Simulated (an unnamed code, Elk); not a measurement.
CuCl: computed DOS

```cif
data_structure
_symmetry_space_group_name_H-M 'R3m:H'
_symmetry_Int_Tables_number 160
_cell_length_a 3.8106
_cell_length_b 3.8106
_cell_length_c 9.1630
_cell_angle_alpha 90.000
_cell_angle_beta 90.000
_cell_angle_gamma 120.000
_cell_volume 115.23
loop_
_atom_site_label
_atom_site_type_symbol
_atom_site_symmetry_multiplicity
_atom_site_Wyckoff_symbol
_atom_site_fract_x
_atom_site_fract_y
_atom_site_fract_z
_atom_site_occupancy
Cu1 Cu 3 a 0.33333 0.66667 0.67797 1
Cl1 Cl 3 a 0.33333 0.66667 0.42236 1
```

The runs use the primitive cell with vectors (1.905, 1.100, 3.054), (-1.905, 1.100, 3.054), (0.000, -2.200, 3.054) Å, to which the k mesh refers.

The cell is the one relaxed in the Materials Project (mp-22914), not relaxed further here; entries there can be hypothetical.

These are results of DFT, PBE, all-electron APW+lo, Dirac cores, scalar-relativistic bands (Elk 11.2.3 with local patches), not measurements.

Sampling and basis: a Γ-centred 8×8×8 k mesh, Fermi–Dirac smearing of 0.0272 eV, R·Kmax = 8 on the mean sphere radius, lmax = 10, no spin polarisation; local orbitals for empty d or f shells were added to the species files; the unnamed code's LAPW agrees with Elk's plain run of this crystal within 0.15 eV in the gap (where the two part, Elk's levels and gaps are left out).

**Question.** Which of the resolved shells contributes most in the top eV of the valence band?

**Answer.** Cu d, with 82 % of all states there; Cl p follows with 8 %.

**Question.** Where is the centre of the filled Cu d states between -15 eV and the top of the filled states?

**Answer.** -1.49 eV from the valence-band top.

**Question.** Tabulate the density of states.

**Answer.** States per eV and cell, averaged over 0.6 eV, from -7.3 to 5.8 eV, with energies (bin centres) from the valence-band top; empty bins are left out. The partial columns, the largest 4 alone, are parts inside the muffin-tin spheres by angular momentum, or the part between the spheres (interstitial), summed over atoms of an element.
| E (eV) | total | Cu d | interstitial | Cl p | Cu s |
| --- | --- | --- | --- | --- | --- |
| -7.1 | 0.05 | 0.00 | 0.02 | 0.02 | 0.00 |
| -6.6 | 2.37 | 0.07 | 1.05 | 1.03 | 0.19 |
| -6.0 | 1.52 | 0.10 | 0.62 | 0.69 | 0.07 |
| -5.4 | 4.30 | 0.51 | 1.48 | 2.16 | 0.03 |
| -4.8 | 2.14 | 0.31 | 0.69 | 1.09 | 0.00 |
| -1.9 | 3.31 | 2.91 | 0.35 | 0.01 | 0.00 |
| -1.4 | 7.48 | 6.61 | 0.67 | 0.09 | 0.02 |
| -0.8 | 5.18 | 4.30 | 0.43 | 0.36 | 0.02 |
| -0.2 | 1.32 | 1.03 | 0.11 | 0.16 | 0.00 |
| 0.4 | 0.01 | 0.01 | 0.00 | 0.00 | 0.00 |
| 0.9 | 0.02 | 0.00 | 0.01 | 0.00 | 0.00 |
| 1.5 | 0.08 | 0.00 | 0.04 | 0.01 | 0.01 |
| 2.1 | 0.16 | 0.00 | 0.09 | 0.02 | 0.03 |
| 2.7 | 0.32 | 0.00 | 0.17 | 0.04 | 0.06 |
| 3.3 | 0.74 | 0.02 | 0.41 | 0.08 | 0.13 |
| 3.8 | 1.17 | 0.06 | 0.66 | 0.11 | 0.17 |
| 4.4 | 1.03 | 0.06 | 0.56 | 0.11 | 0.16 |
| 5.0 | 1.15 | 0.07 | 0.59 | 0.15 | 0.19 |
| 5.6 | 1.53 | 0.09 | 0.90 | 0.18 | 0.12 |

Wall-clock times with 2 atoms in the input: unnamed code, 31 s on one thread (processor not recorded). Time covers all that its run computed. Some hosts were shared, so the times are rough. The unnamed code was a development build.
